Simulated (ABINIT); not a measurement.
A run of ABINIT 10.8.3 (patched build):

Contents of run.abi:

```
# Pseudopotentials
pp_dirpath "./"
pseudos "Lu.GGA_PBE-JTH.xml, N.GGA_PBE-JTH.xml"

# Structure
acell 3*1.0 Angstrom
rprim
     0.0000000000     2.3830000000     2.3830000000
     2.3830000000     0.0000000000     2.3830000000
     2.3830000000     2.3830000000     0.0000000000
ntypat 2
znucl 71 7
natom 2
typat 1 2
xcart
     0.0000000000     0.0000000000     0.0000000000
     4.5032173550     4.5032173550     4.5032173550

# Plane-wave basis
ecut 31.0
pawecutdg 53.0
pawxcdev 0

# k points
kptopt 1
ngkpt 10 10 10
nshiftk 1
shiftk 0.0 0.0 0.0

# Exchange and correlation
ixc -116133

# Bands and occupations
nband 19
occopt 3
tsmear 0.05 eV

# SCF cycle
nstep 100
tolvrs 1.0e-9

# Output
iomode 3
prtwf 0
prtden 0
prteig 0
prtebands 0
enunit 1
```

Potentials or basis: JTH PAW PBE v2.0.

The run is started by

```sh
$ abinit run.abi > log 2>&1
```

Hardware: 1 thread of Intel(R) Xeon(R) Platinum 8488C (Sapphire Rapids) (shared host).

Problem. How long does it take, and how much memory?

Solution. Wall time 3.5 min on 1 thread of Intel(R) Xeon(R) Platinum 8488C (Sapphire Rapids), on a shared host, peak memory 0.19 GiB. Counts: scf iterations 67, mpi ranks 1, k points 47, bands 19, plane waves 1524.
